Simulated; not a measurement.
Computed with DFT PBE, scalar-relativistic, plane waves, PAW.

Cutoff 420 eV; k points 20×20×20 on the computed 3-atom cell (Γ-centred); Gaussian smearing, width 0.10 eV; no spin polarisation.

```yaml
crystal:
  lattice:
    - [-1.51991, 1.51991, 5.45827]
    - [1.51991, -1.51991, 5.45827]
    - [1.51991, 1.51991, -5.45827]
  atoms:
    - { symbol: Zr, position: [0.33513, 0.33513, 0.00000] }
    - { symbol: Ti, position: [0.66112, 0.66112, 0.00000] }
    - { symbol: Cu, position: [0.00375, 0.00375, 0.00000] }
```

**Question.** Is this geometry at equilibrium? Which atom feels the largest force?

**Answer.** It isn't. Atom 2 (Ti) feels (0.00, 0.00, -1.28) eV/Å, 1.275 eV/Å in size.

**Question.** Give all forces and the stress.

**Answer.**
```csv
atom,Fx,Fy,Fz
Zr1,0.000,0.000,0.632
Ti2,0.000,0.000,-1.275
Cu3,0.000,0.000,0.644
```
Stress (GPa, compression positive):
```
5.91 0.00 0.00
0.00 5.91 0.00
0.00 0.00 5.70
```

Run time: the PBE single point behind this (3 atoms in its input) took 62 s of wall time on one thread (processor not recorded). The program was a development build.
